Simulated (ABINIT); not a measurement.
The system is SnS.

```xyz
2
Lattice="0.0000 3.2651 3.2651 3.2651 0.0000 3.2651 3.2651 3.2651 0.0000" Properties=species:S:1:pos:R:3 pbc="T T T"
Sn    0.0000    0.0000    0.0000
S     1.6326    1.6326    1.6326
```

Measurements of this composition are mostly on another form, of space group No. 62.

Base run:

| Property | Result |
| --- | --- |
| Program | ABINIT 10.8.3 (patched build) |
| Functional | SCAN |
| Potentials or basis | JTH PAW PBE v2.0 |
| Cutoff | 707 eV |
| k mesh | 7 × 7 × 7 |
| Occupations | fermi-dirac, width 0.05 eV |
| Spin | no spin polarisation |

Its results: band gap on the k mesh 0.46 eV, indirect (least direct gap 0.88 eV); pressure -1.1 GPa.

Question: After a change of settings the same cell gave: band gap on the k mesh 0.32 eV, indirect (least direct gap 0.74 eV); pressure -2.0 GPa. Which change was it?
A. functional from SCAN to BLYP
B. functional from SCAN to LDA
C. functional from SCAN to PBEsol
D. functional from SCAN to r2SCAN

Answer: C.

SCAN gives the wider gap, since meta-GGAs in the generalised Kohn-Sham scheme recover part of the derivative discontinuity.

Caveats: the PAW data sets were made with another functional, which shifts forces and pressure a little; spin-orbit coupling is left out, which moves the levels of the heavy elements; the mesh misses the band edges, which the band path finds closer together.

Cost: 7 timed runs behind this (inputs of 2 atoms) needed 2.6 to 14 min of wall time each (median 2.8 min), on one thread of Arm Neoverse V1. For example: LDA band structure, 2.6 min; PBEsol band structure, 2.7 min; BLYP band structure, 2.8 min; SCAN band structure, 9.1 min; r2SCAN band structure, 9.6 min. The times give a sense of scale, and aren't a controlled comparison. The hosts were shared with other jobs.
